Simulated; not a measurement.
# Cu under changes of volume

One of the cells (11.458 Å³/atom); the others are scaled copies at fixed shape and fractional positions:

```
CELL_PARAMETERS angstrom
-1.44279 1.44279 1.37608
1.44279 -1.44279 1.37608
1.44279 1.44279 -1.37608
ATOMIC_POSITIONS crystal
Cu 0.00000 0.00000 0.00000
```

This isn't the form of Cu at room conditions, which is fcc.

* Program: an electronic-structure code
* Functional: r2SCAN
* Potentials or basis: all-electron LAPW, scalar-relativistic
* Cutoff: 322 eV (chosen from the basis error)
* Basis error allowed: 0.001 eV/atom
* k mesh: 13 × 13 × 13
* Occupations: fermi-dirac, width 0.05 eV
* Spin: no spin polarisation

```csv
volume (Å³/atom),energy over the lowest point (meV/atom),pressure (GPa)
10.771,24.27,11.8
11.000,10.55,7.5
11.229,2.68,3.6
11.458,0.00,0.2
11.687,?,?
11.916,7.91,-5.5
12.146,17.51,-7.8
```

**Question.** What does the run at 11.687 Å³/atom give?

**Answer.** Energy over the lowest point 1.93 meV/atom; pressure -2.8 GPa.

Worked out: A Birch-Murnaghan fit of order 3 (a polynomial in V^(-2/3)) to the other rows has its minimum at 11.47 Å³/atom with B0 = V·E''(V) = 159 GPa and B' = 5.2 at fixed shape and positions, which overstates the stiffness. It gives 1.93 meV/atom at 11.687 Å³/atom, against the run's 1.93, and -dE/dV = -2.8 GPa, against -2.8.

Energies are extrapolated to zero smearing.

Timing: 7 timed runs behind this (r2SCAN single point) took 14 to 15 s of wall time each (median 14 s), on one thread of Arm Neoverse V1. Launch command: `dft run input.yaml --threads 1 --pin off --max-ram 3072MiB --backend cpu --events-out ev --progress --plain --runs-dir out`. The hosts were shared, and the program was a development build.
